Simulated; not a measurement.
## Two states of LaFeO₃

```
CELL_PARAMETERS angstrom
2.81303 1.62410 4.55878
-2.81303 1.62410 4.55878
0.00000 -6.49640 9.11756
ATOMIC_POSITIONS crystal
La 0.25000 0.25000 0.12500
La 0.25000 0.25000 0.62500
La 0.75000 0.75000 0.37500
La 0.75000 0.75000 0.87500
Fe 0.00000 0.00000 0.00000
Fe 0.00000 0.00000 0.50000
Fe 0.50000 0.50000 0.25000
Fe 0.50000 0.50000 0.75000
O 0.30786 0.19204 0.37500
O 0.30786 0.19204 0.87500
O 0.75000 0.30786 0.09602
O 0.75000 0.30786 0.59602
O 0.19204 0.75000 0.15393
O 0.19204 0.75000 0.65393
O 0.69214 0.80796 0.12500
O 0.69214 0.80796 0.62500
O 0.25000 0.69214 0.40398
O 0.25000 0.69214 0.90398
O 0.80796 0.25000 0.34607
O 0.80796 0.25000 0.84607
```

Level: PBE, with U_eff = 3.37 eV on Fe d (all-electron-ortho-atomic projectors); 420 eV; 4×4×2 (shifted by 0.5, 0.5, 0 steps) mesh; methfessel-paxton occupations (width 0.2389 eV); the program, fixed geometry.

State A: Fe5 down, Fe6 down, Fe7 up, Fe8 up (collinear spin). State B: Fe5 up, Fe6 down, Fe7 up, Fe8 down (collinear spin).

Which state is lower, and how do they differ?

State A is lower by 28.1 meV an atom at zero smearing.

```csv
state,free energy (meV/atom),largest moment in a small sphere (μB),net moment (μB/cell),gap on mesh (eV),pressure (GPa),largest force (eV/Å)
A,0.0,3.80,0.00,2.17,-1.7,0.38
B,28.1,3.85,0.00,1.50,-1.0,0.48
```

Origin: a database entry at a rescaled volume. Caveats: an odd or shifted mesh can miss the band edges, so this level's true gap may be smaller; wide smearing; gaps of Fe, Co and Ni magnets come out low on these datasets.

Of two timed runs behind this (inputs of 20 atoms), the shorter took 83 s of wall time and the longer 1.8 min, on 4 threads (processor not recorded). The program was a development build.
